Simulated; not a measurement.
TePt: experiment and calculation

**What was measured.**

“Electronic and topological properties of the van der Waals layered superconductor PtTe”, 2022, arxiv:2203.06655 reports, for a bulk crystal of TePt at 200 K: lattice constant a 3.9612 ± 0.0004 Å; lattice constant c 19.815 ± 0.002 Å.

How close the calculation comes is told below.

Computed with DFT PBE+D3(BJ), scalar-relativistic, plane waves, PAW.

Cutoff 420 eV; k points 12×12×12 on the computed 4-atom cell (Γ-centred); Gaussian smearing, width 0.10 eV; no spin polarisation.

Relaxed structure, symmetry kept:

```xyz
4
Lattice="1.9858 1.1465 6.5480 -1.9858 1.1465 6.5480 0.0000 -2.2930 6.5480" Properties=species:S:1:pos:R:3 pbc="T T T"
Te    0.0000    0.0000   11.7966
Te    0.0000    0.0000    7.8474
Pt    0.0000    0.0000   17.1043
Pt    0.0000    0.0000    2.5397
```

```json
{
  "Space group": "R-3m (No. 166)",
  "Volume per atom": "22.36 Å³",
  "Kohn–Sham band gap": "none (metal)",
  "Density of states at the Fermi level": "1.98 states/eV per cell",
  "Löwdin character within 0.5 eV of the Fermi level": "Te 5p 61 %, Pt 5d 27 %, unprojected 6 %",
  "Bader charges (e)": "Te (2 in the cell) 0.39, Pt (2 in the cell) -0.39"
}
```

Spin-orbit coupling is left out, which matters for the bands of heavy elements.

A measured lattice constant a of TePt is 3.9612 Å (200 K; the paper above); the calculated 3.972 Å misses it by +0.3 %. A measured lattice constant c of TePt is 19.815 Å (200 K; the paper above); the calculated 19.644 Å misses it by -0.9 %. 2 values of this kind are on record (19.815 to 19.98 Å); this one was drawn at random, those with a stated uncertainty first. The calculation is for 0 K without zero-point motion.

Time and hardware: a run of the PBE+D3(BJ) single point behind this (4 atoms in its input) took 3.1 min of wall time on one thread (processor not recorded). The command was `dft run input.yaml --threads 1 --pin off --max-ram 2560MiB --backend cpu --events-out ev --progress --plain --runs-dir out`. The program was a development build.
